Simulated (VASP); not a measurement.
A run of VASP 6.6.1:

INCAR

```
SYSTEM = ScS
PREC = Accurate
ENCUT = 520
EDIFF = 1E-6
ISMEAR = 0
SIGMA = 0.1
LREAL = .FALSE.
LASPH = .TRUE.
NELM = 120
ALGO = Normal
ISIF = 3
LWAVE = .FALSE.
LCHARG = .FALSE.
GGA = PE
IBRION = 2
NSW = 90
EDIFFG = -0.01
```

Contents of KPOINTS:

```
regular mesh
0
G
  15 15 15
  0 0 0
```

Contents of POSCAR:

```
ScS
1.0
    0.0000000000      2.5829999400      2.5829999400
    2.5829999400      0.0000000000      2.5829999400
    2.5829999400      2.5829999400      0.0000000000
Sc S
1 1
Direct
    0.5000000000      0.5000000000      0.5000000000
    0.0000000000      0.0000000000      0.0000000000
```

Potentials or basis: VASP PAW PBE potentials, release 64 (Sc_sv, S).

The run is started by

```sh
$ cat potpaw_PBE.64/Sc_sv/POTCAR potpaw_PBE.64/S/POTCAR > POTCAR
$ mpirun -np 1 vasp_std > vasp.out
```

Hardware: 1 thread of Intel(R) Xeon(R) Platinum 8488C (Sapphire Rapids), with other jobs on the host.

Question: Estimate the wall time of this run.

Answer: Wall time 63 s on 1 thread of Intel(R) Xeon(R) Platinum 8488C (Sapphire Rapids), with other jobs on the host, peak memory 0.2 GiB. Counts: scf iterations 28, k points 120, ion steps 3.
